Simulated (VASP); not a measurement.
# NaHF2 (R-3m) in VASP: further runs

The runs below take NaHF2 through single point, with PBE.

Program: VASP 6.6.1. These are calculated values, not measurements. Logs are shortened: lines on timing, memory, paths and dates and some standing lists are left out, and cuts for length are marked.

**1. Starting point**

Symmetry: R-3m, No. 166, trigonal system. The conventional cell has a = 3.474 Å, b = 3.474 Å, c = 13.750 Å, α = 90.00°, β = 90.00°, γ = 120.00°. Na (site symmetry -3m) has 6 F at 2.32 Å as nearest neighbours. Around F (site symmetry 3m) lie 1 H at 1.13 Å. Around H (site symmetry -3m) lie 2 F at 1.13 Å.

**2. Single point, PBE**

File INCAR:

```
ADDGRID = F
ALGO = Normal
EDIFF = 1E-6
ENCUT = 450
GGA = PE
ISIF = 2
ISMEAR = 0
LASPH = T
LCHARG = F
LREAL = F
LWAVE = F
NELM = 100
PREC = Accurate
SIGMA = 0.05
```

File KPOINTS:

```
k-points
0
Gamma
  3 3 3
```

File POSCAR:

```
NaHF2
1.0
    1.7370000000      1.0028574176      4.5833333333
   -1.7370000000      1.0028574176      4.5833333333
    0.0000000000     -2.0057148352      4.5833333333
Na F H
1 2 1
Direct
    0.0000000000      0.0000000000      0.0000000000
    0.5824000000      0.5824000000      0.5824000000
    0.4176000000      0.4176000000      0.4176000000
    0.5000000000      0.5000000000      0.5000000000
```

Potentials or basis: VASP PAW PBE potentials, release 64 (Na_pv, F, H).

Command:

```console
cat potpaw_PBE.64/Na_pv/POTCAR potpaw_PBE.64/F/POTCAR potpaw_PBE.64/H/POTCAR > POTCAR
mpirun -np 1 vasp_std > vasp.out
```

OUTCAR:

```text
EDIFF = 1E-6
   ENCUT = 450
   GGA = PE
   ISIF = 2
   ISMEAR = 0
   LASPH = T
   LREAL = F
   NELM = 100
   PREC = Accurate

 Found      6 irreducible k-points:

 Following reciprocal coordinates:
            Coordinates               Weight
  0.000000  0.000000  0.000000      1.000000
  0.333333  0.000000  0.000000      6.000000
  0.333333  0.333333  0.000000      6.000000
 -0.333333  0.333333  0.000000      6.000000
  0.333333  0.333333  0.333333      2.000000
 -0.333333  0.333333  0.333333      6.000000
   k-points           NKPTS =      6   k-points in BZ     NKDIM =      6   number of bands    NBANDS=     15
   number of dos      NEDOS =    301   number of ions     NIONS =      4
   total plane-waves  NPLWV =  46656
   dimension x,y,z NGX =    36 NGY =   36 NGZ =   36
   dimension x,y,z NGXF=    72 NGYF=   72 NGZF=   72
   ions per type =               1   2   1
   NGX,Y,Z   is equivalent  to a cutoff of  11.96, 11.96, 11.96 a.u.
   NGXF,Y,Z  is equivalent  to a cutoff of  23.93, 23.93, 23.93 a.u.
 SYSTEM =  unknown system
   PREC   = accura    normal or accurate (medium, high low for compatibility)
   ISTART =      0    job   : 0-new  1-cont  2-samecut
   ICHARG =      2    charge: 1-file 2-atom 10-const
   ISPIN  =      1    spin polarized calculation?
   LNONCOLLINEAR =      F non collinear calculations
   LSORBIT =      F    spin-orbit coupling
   LASPH  =      T    aspherical Exc in radial PAW
   ENCUT  =  450.0 eV  33.07 Ry    5.75 a.u.   8.65  8.65  8.65*2*pi/ulx,y,z
   NELM   =    100;   NELMIN=  2; NELMDL= -5     # of ELM steps
   EDIFF  = 0.1E-05   stopping-criterion for ELM
   LREAL  =      F    real-space projection
   EDIFFG = 0.1E-04   stopping-criterion for IOM
   NSW    =      0    number of steps for IOM
   IBRION =     -1    ionic relax: 0-MD 1-quasi-New 2-CG
   NFREE  =      0    steps in history (QN), initial steepest desc. (CG)
   ISIF   =      2    stress and relaxation
   ISYM   =      2    0-nonsym 1-usesym 2-fastsym
   POTIM  = 0.5000    time-step for ionic-motion
   TEBEG  =    0.0;   TEEND  =   0.0 temperature during run
   PSTRESS=    0.0 pullay stress
   NELECT =      22.0000    total number of electrons
   NUPDOWN=      -1.0000    fix difference up-down
   EMIN   =  10.00;   EMAX   =-10.00  energy-range for DOS
   EFERMI =   0.00;   METHOD = LEGACY
   ISMEAR =     0;   SIGMA  =   0.05  broadening in eV -4-tet -1-fermi 0-gaus
   EFERMI_NEDOS =   21; number of points for ismear=-14 and -15
   IALGO  =     38    algorithm
   IMIX   =      4    mixing-type and parameters
     AMIX     =   0.40;   BMIX     =  1.00
     AMIX_MAG =   1.60;   BMIX_MAG =  1.00
  volume/ion in A,a.u.               =      11.98        80.82
  Fermi-wavevector in a.u.,A,eV,Ry     =   1.263063  2.386844 21.705771  1.595329
  Thomas-Fermi vector in A             =   2.396440
   LORBIT       =      0    0 simple, 1 ext, 2 COOP (PROOUT), +10 PAW based schemes
   GGA     = PE    functional components
   LHFCALC =     F    Hartree Fock is set to
   AEXX    =    0.0000 exact exchange contribution
   IVDW    =     0    specifies the selected vdW correction
   LEPSILON=     F    determine dielectric tensor
   LRPA    =     F    only Hartree local field effects (RPA)
 non-spin polarized calculation
 Gauss-broadening in eV      SIGMA  =   0.05
  energy-cutoff  :      450.00
  volume of cell :       47.90
 maximum number of plane-waves:      1042
 NGX is ok and might be reduce to    36
   NGX = 17   NGY = 17   NGZ = 17

 number of electron      21.9999998 magnetization

 Free energy of the ion-electron system (eV)
  ---------------------------------------------------
  ext. energy  EPLUGINS =         0.00000000
  ---------------------------------------------------
  free energy    TOTEN  =       -17.34008707 eV

  energy without entropy =      -17.34008707  energy(sigma->0) =      -17.34008707

 E-fermi :  -3.6935     XC(G=0):  -8.0665

 val. band max:       -3.9452262564   @ k =   0.3333   0.3333   0.3333
 cond. band min:       3.0488272779   @ k =   0.0000   0.0000   0.0000
 fundamental gap:      6.9940535343
 Fermi energy:        -3.6935486006

 k-point     1 :       0.0000    0.0000    0.0000
  band No.  band energies     occupation
      1     -24.4367      2.00000
      2     -23.3262      2.00000
      3     -22.3432      2.00000
      4     -22.3432      2.00000
      5     -22.1367      2.00000
      6      -8.8737      2.00000
      7      -4.4163      2.00000
      8      -4.4163      2.00000
      9      -4.1273      2.00000
     10      -4.1273      2.00000
     11      -4.0582      2.00000
     12       3.0488      0.00000
     13       9.3653      0.00000
     14      10.5648      0.00000
     15      13.7549      0.00000

 k-point     2 :       0.3333    0.0000    0.0000
  band No.  band energies     occupation
      1     -24.4479      2.00000
      2     -23.1681      2.00000
      3     -22.3563      2.00000
      4     -22.3279      2.00000
      5     -22.2673      2.00000
      6      -8.6148      2.00000
      7      -5.2764      2.00000
      8      -4.5389      2.00000
      9      -4.3926      2.00000
     10      -4.1956      2.00000
     11      -4.1479      2.00000
     12       5.4808      0.00000
     13       9.4897      0.00000
     14      10.8779      0.00000
     15      11.6311      0.00000

 k-point     3 :       0.3333    0.3333    0.0000
  band No.  band energies     occupation
      1     -24.3683      2.00000
      2     -23.3471      2.00000
      3     -22.3618      2.00000
      4     -22.3565      2.00000
      5     -22.1399      2.00000
      6      -8.5170      2.00000
      7      -5.1371      2.00000
      8      -4.6854      2.00000
      9      -4.5546      2.00000
     10      -4.3095      2.00000
     11      -4.0322      2.00000
     12       5.8145      0.00000
     13       9.0686      0.00000
     14      10.4769      0.00000
     15      11.6129      0.00000

 k-point     4 :      -0.3333    0.3333    0.0000
  band No.  band energies     occupation
      1     -24.3720      2.00000
      2     -23.2922      2.00000
      3     -22.3845      2.00000
      4     -22.3141      2.00000
      5     -22.1950      2.00000
      6      -8.4475      2.00000
      7      -5.1707      2.00000
      8      -5.0543      2.00000
      9      -4.4772      2.00000
     10      -4.4554      2.00000
     11      -4.1284      2.00000
     12       8.3889      0.00000
     13       8.7540      0.00000
     14       9.6398      0.00000
     15      11.0932      0.00000

 k-point     5 :       0.3333    0.3333    0.3333
  band No.  band energies     occupation
      1     -24.4238      2.00000
      2     -23.2720      2.00000
      3     -22.3433      2.00000
      4     -22.3433      2.00000
      5     -22.2405      2.00000
      6      -8.4544      2.00000
      7      -4.7408      2.00000
      8      -4.5855      2.00000
      9      -4.5855      2.00000
     10      -3.9452      2.00000
     11      -3.9452      2.00000
     12       4.1284      0.00000
     13       6.7662      0.00000
     14      12.6778      0.00000
     15      14.4574      0.00000

 k-point     6 :      -0.3333    0.3333    0.3333
  band No.  band energies     occupation
      1     -24.3612      2.00000
      2     -23.3335      2.00000
      3     -22.3564      2.00000
      4     -22.3526      2.00000
      5     -22.1801      2.00000
      6      -8.3646      2.00000
      7      -5.1530      2.00000
      8      -4.8588      2.00000
      9      -4.6895      2.00000
     10      -4.1915      2.00000
     11      -4.0289      2.00000
     12       6.5851      0.00000
     13       7.9303      0.00000
     14       9.9572      0.00000
     15      11.6065      0.00000

------------------------ aborting loop because EDIFF is reached ----------------------------------------

  FORCE on cell =-STRESS in cart. coord.  units (eV):
  Direction    XX          YY          ZZ          XY          YZ          ZX
  --------------------------------------------------------------------------------------
  -------------------------------------------------------------------------------------
  Total       -0.3542084     -0.3542084      0.6913038      0.0000000      0.0000000     -0.0000000
  in kB      -11.8467082    -11.8467082     23.1210657      0.0000000      0.0000000     -0.0000000
  external PRESSURE =      -0.1907836 kB  Pullay stress =       0.0000000 kB

 VOLUME and BASIS-vectors are now :
 -----------------------------------------------------------------------------
  energy-cutoff  :      450.00
  volume of cell :       47.90
      direct lattice vectors                 reciprocal lattice vectors
     1.737000000  1.002857418  4.583333333     0.287852619  0.166191787  0.072727273
    -1.737000000  1.002857418  4.583333333    -0.287852619  0.166191787  0.072727273
     0.000000000 -2.005714835  4.583333333     0.000000000 -0.332383575  0.072727273

 POSITION                                       TOTAL-FORCE (eV/Angst)
 -----------------------------------------------------------------------------------
      0.00000      0.00000      0.00000         0.000000      0.000000     -0.000000
      0.00000      0.00000      8.00800         0.000000      0.000000      0.364935
      0.00000      0.00000      5.74200         0.000000      0.000000     -0.364935
      0.00000      0.00000      6.87500        -0.000000     -0.000000     -0.000000
 -----------------------------------------------------------------------------------
    total drift:                               -0.000000      0.000000      0.000000

  FREE ENERGIE OF THE ION-ELECTRON SYSTEM (eV)
  ---------------------------------------------------
  free  energy   TOTEN  =       -17.3400870696 eV

  energy  without entropy=      -17.3400870696  energy(sigma->0) =      -17.34008707
```

Run time: 17 s. Hardware: 1 thread of AMD EPYC, shared host; peak memory 0.16 GiB.

The run converged, but some of its settings lie outside the range that counts as converged, so its numbers aren't taken as properties of the crystal.

Results:

| Quantity | Value |
| --- | --- |
| Free energy | -17.3401 eV |
| Largest force | 0.365 eV/Å |
| Band gap on the k mesh | 6.99 eV, indirect (least direct gap 7.11 eV) |

Caveat: the k mesh is coarse (spacing up to 0.71 Å⁻¹), so the values aren't converged; the cutoff is under 1.25 times the usual one of these potentials, so pressure, stress and relaxed cells hold a basis-set (Pulay) error; an odd mesh through Γ misses points on the zone boundary, where band edges often lie.

**3. Single point, PBE**

Edit INCAR of step 2 so:

```diff
@@ -3,3 +3,3 @@
 EDIFF = 1E-6
-ENCUT = 450
+ENCUT = 550
 GGA = PE
```

KPOINTS is that of step 2.

POSCAR is that of step 2.

Potentials or basis: VASP PAW PBE potentials, release 64 (Na_pv, F, H).

Command:

```console
cat potpaw_PBE.64/Na_pv/POTCAR potpaw_PBE.64/F/POTCAR potpaw_PBE.64/H/POTCAR > POTCAR
mpirun -np 1 vasp_std > vasp.out
```

It took 20 s on 1 thread of AMD EPYC, shared host; peak memory 0.19 GiB.

These settings aren't checked as converged: the numbers below hold their error.

Results:

| Item | Value |
| --- | --- |
| Free energy | -17.3352 eV |
| Pressure | 2.0 GPa |
| Largest force | 0.359 eV/Å |
| Band gap on the k mesh | 6.99 eV, indirect (least direct gap 7.10 eV) |

Caveat: the k mesh is coarse (spacing up to 0.71 Å⁻¹), so the values aren't converged; an odd mesh through Γ misses points on the zone boundary, where band edges often lie.

**4. Single point, PBE**

Edit INCAR of step 3 so:

```diff
@@ -3,3 +3,3 @@
 EDIFF = 1E-6
-ENCUT = 550
+ENCUT = 350
 GGA = PE
```

File KPOINTS:

```
k-points
0
Gamma
  4 4 4
```

POSCAR is that of step 3.

Potentials or basis: VASP PAW PBE potentials, release 64 (Na_pv, F, H).

Command:

```console
cat potpaw_PBE.64/Na_pv/POTCAR potpaw_PBE.64/F/POTCAR potpaw_PBE.64/H/POTCAR > POTCAR
mpirun -np 1 vasp_std > vasp.out
```

OUTCAR:

```text
EDIFF = 1E-6
   ENCUT = 350
   GGA = PE
   ISIF = 2
   ISMEAR = 0
   LASPH = T
   LREAL = F
   NELM = 100
   PREC = Accurate

 Found     13 irreducible k-points:

 Following reciprocal coordinates:
            Coordinates               Weight
  0.000000  0.000000  0.000000      1.000000
  0.250000 -0.000000  0.000000      6.000000
  0.500000 -0.000000  0.000000      3.000000
  0.250000  0.250000  0.000000      6.000000
  0.500000  0.250000  0.000000     12.000000
 -0.250000  0.250000  0.000000      6.000000
   k-points           NKPTS =     13   k-points in BZ     NKDIM =     13   number of bands    NBANDS=     15
   number of dos      NEDOS =    301   number of ions     NIONS =      4
   total plane-waves  NPLWV =  32768
   dimension x,y,z NGX =    32 NGY =   32 NGZ =   32
   dimension x,y,z NGXF=    64 NGYF=   64 NGZF=   64
   ions per type =               1   2   1
   NGX,Y,Z   is equivalent  to a cutoff of  10.63, 10.63, 10.63 a.u.
   NGXF,Y,Z  is equivalent  to a cutoff of  21.27, 21.27, 21.27 a.u.
 SYSTEM =  unknown system
   PREC   = accura    normal or accurate (medium, high low for compatibility)
   ISTART =      0    job   : 0-new  1-cont  2-samecut
[... 76 lines left out ...]
     11      -4.1453      2.00000
     12       3.0271      0.00000
     13       9.3325      0.00000
     14      10.5839      0.00000
[... 77 lines left out ...]
      2     -23.2819      2.00000
      3     -22.3718      2.00000
      4     -22.2889      2.00000
      5     -22.2509      2.00000
      6      -8.6116      2.00000
      7      -5.3211      2.00000
      8      -4.9113      2.00000
      9      -4.5577      2.00000
     10      -4.3945      2.00000
     11      -4.1831      2.00000
     12       6.6368      0.00000
     13       9.6344      0.00000
     14      10.3777      0.00000
     15      11.7044      0.00000

 [... further k-points ...]

------------------------ aborting loop because EDIFF is reached ----------------------------------------

  FORCE on cell =-STRESS in cart. coord.  units (eV):
  Direction    XX          YY          ZZ          XY          YZ          ZX
  --------------------------------------------------------------------------------------
  -------------------------------------------------------------------------------------
  Total       -6.5021253     -6.5021253     -4.7976892      0.0000000      0.0000000      0.0000000
  in kB     -217.4674261   -217.4674261   -160.4615535      0.0000000      0.0000000      0.0000000
  external PRESSURE =    -198.4654686 kB  Pullay stress =       0.0000000 kB

 VOLUME and BASIS-vectors are now :
 -----------------------------------------------------------------------------
  energy-cutoff  :      350.00
  volume of cell :       47.90
      direct lattice vectors                 reciprocal lattice vectors
     1.737000000  1.002857418  4.583333333     0.287852619  0.166191787  0.072727273
    -1.737000000  1.002857418  4.583333333    -0.287852619  0.166191787  0.072727273
     0.000000000 -2.005714835  4.583333333     0.000000000 -0.332383575  0.072727273

 POSITION                                       TOTAL-FORCE (eV/Angst)
 -----------------------------------------------------------------------------------
      0.00000      0.00000      0.00000         0.000000      0.000000     -0.000000
      0.00000      0.00000      8.00800         0.000000     -0.000000      0.488468
      0.00000      0.00000      5.74200         0.000000      0.000000     -0.488468
      0.00000      0.00000      6.87500         0.000000     -0.000000     -0.000000
 -----------------------------------------------------------------------------------
    total drift:                               -0.000000      0.000000      0.000000

  FREE ENERGIE OF THE ION-ELECTRON SYSTEM (eV)
  ---------------------------------------------------
  free  energy   TOTEN  =       -17.4333218693 eV

  energy  without entropy=      -17.4333218693  energy(sigma->0) =      -17.43332187
```

OSZICAR:

```text
N       E                     dE             d eps       ncg     rms          rms(c)
DAV:   1     0.134246231981E+03    0.13425E+03   -0.10757E+04   445   0.119E+03
DAV:   2    -0.114322560441E+02   -0.14568E+03   -0.14328E+03   446   0.338E+02
DAV:   3    -0.184680077685E+02   -0.70358E+01   -0.70275E+01   439   0.793E+01
DAV:   4    -0.185411300911E+02   -0.73122E-01   -0.73110E-01   544   0.917E+00
DAV:   5    -0.185422542483E+02   -0.11242E-02   -0.11242E-02   425   0.954E-01    0.620E+00
DAV:   6    -0.174744238503E+02    0.10678E+01   -0.35776E+00   446   0.157E+01    0.257E+00
DAV:   7    -0.174375533358E+02    0.36871E-01   -0.74101E-02   462   0.268E+00    0.154E+00
DAV:   8    -0.174309402407E+02    0.66131E-02   -0.32706E-02   428   0.235E+00    0.127E-01
DAV:   9    -0.174327419603E+02   -0.18017E-02   -0.34757E-03   469   0.535E-01    0.809E-02
DAV:  10    -0.174333193950E+02   -0.57743E-03   -0.50333E-04   404   0.291E-01    0.159E-02
DAV:  11    -0.174333197551E+02   -0.36008E-06   -0.32026E-05   537   0.562E-02    0.104E-02
DAV:  12    -0.174333221365E+02   -0.23814E-05   -0.14754E-05   432   0.363E-02    0.513E-03
DAV:  13    -0.174333218693E+02    0.26721E-06   -0.19915E-06   511   0.139E-02
   1 F= -.17433322E+02 E0= -.17433322E+02  d E =-.972475E-16
```

Run time: 18 s. Hardware: 1 thread of AMD EPYC, shared host; peak memory 0.13 GiB.

The run converged, but a check on its numbers failed (symmetry, net force, bounds or a known fault of this set-up), so they aren't taken as properties of the crystal.

Caveat: the k mesh is coarse (spacing up to 0.53 Å⁻¹), so the values aren't converged; the cutoff lies under the usual one of these potentials, so the numbers hold a large basis-set error.

**5. For comparison**

An earlier run on the cell as given: functional PBE; potentials or basis VASP PAW PBE potentials, release 64 (Na_pv, F, H); cutoff 520 eV; k mesh 9 × 9 × 9; occupations fermi-dirac, width 0.05 eV; no spin polarisation.

- Pressure: 1.9 GPa
- Largest force: 0.361 eV/Å
- Band gap on the k mesh: 6.95 eV, indirect (least direct gap 7.10 eV)
